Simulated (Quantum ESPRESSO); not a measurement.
## HgS: single point with PBEsol

The system is HgS.

```
Hg S
1.0
     4.14500    0.00000    0.00000
    -2.07250    3.58968    0.00000
     0.00000    0.00000    9.49600
Hg S
3 3
Cartesian
  0.5807 1.0058 0.0000
  -1.4918 2.5838 3.1653
  2.9836 0.0000 6.3307
  1.0593 1.8347 4.7480
  -1.0132 1.7550 7.9133
  2.0265 0.0000 1.5827
```

Measurements of this composition are mostly on another form, of space group No. 152.

```yaml
Program: Quantum ESPRESSO 7.5
Task: single point
Functional: PBEsol
Potentials_or_basis: GBRV 1.5 PBEsol
Cutoff: 612 eV
Density_cutoff: 4898 eV
k_mesh: 8 × 8 × 3
Occupations: fermi-dirac, width 0.05 eV
Spin: no spin polarisation
Mixing_beta: 0.5
Most_SCF_iterations: 120
SCF_threshold: 1.2e-09 Ry
```

```json
{
  "Pressure": "0.6 GPa",
  "Largest force": "0.181 eV/Å",
  "Band gap on the k mesh": "1.36 eV, indirect (least direct gap 1.40 eV)"
}
```

Forces on the atoms (eV/Å):
```
Hg  -0.014 -0.024  0.000
Hg  -0.014  0.024  0.000
Hg   0.027  0.000  0.000
S   -0.090 -0.156  0.000
S   -0.090  0.156  0.000
S    0.181  0.000  0.000
```

Stress tensor (GPa, compression positive):
```
0.66 0.00 0.00
0.00 0.66 0.00
0.00 0.00 0.55
```

Levels at points of the mesh, in eV from the valence-band top:
| k point | band 24 | band 25 | band 26 | band 27 | band 28 | band 29 | band 30 | band 31 |
| --- | --- | --- | --- | --- | --- | --- | --- | --- |
| (0.00, 0.00, 0.00) | -1.47 | -0.36 | -0.04 | -0.04 | 1.36 | 3.24 | 3.24 | 4.79 |
| (0.00, -0.50, 0.00) | -2.08 | -1.13 | -0.76 | -0.69 | 1.66 | 2.91 | 2.94 | 3.28 |

Wall time 65 s on 2 MPI ranks on Intel(R) Xeon(R) Platinum 8488C (Sapphire Rapids), on a shared host, peak memory 0.6 GiB a rank.

Caveat: spin-orbit coupling is left out, which moves the levels of the heavy elements; an odd mesh through Γ misses points on the zone boundary, where band edges often lie.
